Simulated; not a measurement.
The cell is an 8-atom cell of LiNbF6 (R-3) from a materials database; cell and atoms were relaxed with r2SCAN. Li has 6 F at 2.01 Å; Nb has 6 F at 1.90 Å; F has 1 Nb at 1.90 Å and 1 Li at 2.01 Å.

Space group R-3:H (No. 148). a = 5.207 Å, b = 5.207 Å, c = 13.610 Å, α = 90.00°, β = 90.00°, γ = 120.00°
```json
{"atom": "Li", "site": "3b", "symmetry": "-3.", "x": "0.3333", "y": "0.6667", "z": "0.1667"}
{"atom": "Nb", "site": "3a", "symmetry": "-3.", "x": "0.0000", "y": "0.0000", "z": "0.0000"}
{"atom": "F", "site": "18f", "symmetry": "1", "x": "0.4033", "y": "0.3942", "z": "0.2525"}
```

The questions ask for values computed with an electronic-structure code on this geometry. No magnetic order and no zero-point or thermal motion.

Given (6×6×6 mesh): The PBE gap is indirect, 5.62 eV (Γ to L), below the direct gap of 5.66 eV at Γ.

(1) How does the gap change from PBE to r2SCAN (6×6×6)?

(2) Estimate the gap with HSE06 on 4×4×4.

(3) Estimate the gap with PBE0 on 4×4×4.

(4) Roughly how does the cost of the PBE0 run (4×4×4) compare with r2SCAN's (6×6×6)?

(5) What are ε∞ and the Born charges with r2SCAN?

(6) What do these levels agree on?

Results:

(1) With r2SCAN the valence top lies at Γ and the conduction bottom at L, 6.13 eV higher; the smallest vertical gap, at Γ, is 6.18 eV. The gap differs by +0.52 eV from PBE's.

(2) With HSE06 the valence top lies at Γ and the conduction bottom at L, 7.61 eV higher; the smallest vertical gap, at Γ, is 7.66 eV. The gap differs by +1.99 eV from PBE's.

(3) PBE0 gives an indirect gap of 8.41 eV, from Γ to L; the least direct gap is 8.45 eV at Γ. The gap differs by +2.79 eV from PBE's.

(4) About 10 times as much (5 core-minutes against 27 core-seconds, on 4 threads of Arm Neoverse V1, on a shared host).

(5) ε∞: 2.20 along all three axes, to this precision. Born charges, averaged over directions: Li +1.33, Nb +5.09, F -1.07 e.

(6) r2SCAN covers 26 % of the step from PBE to HSE06, while HSE06 needs about 11 times r2SCAN's rough cost (on a coarser mesh). Among these functionals the gap stays indirect.
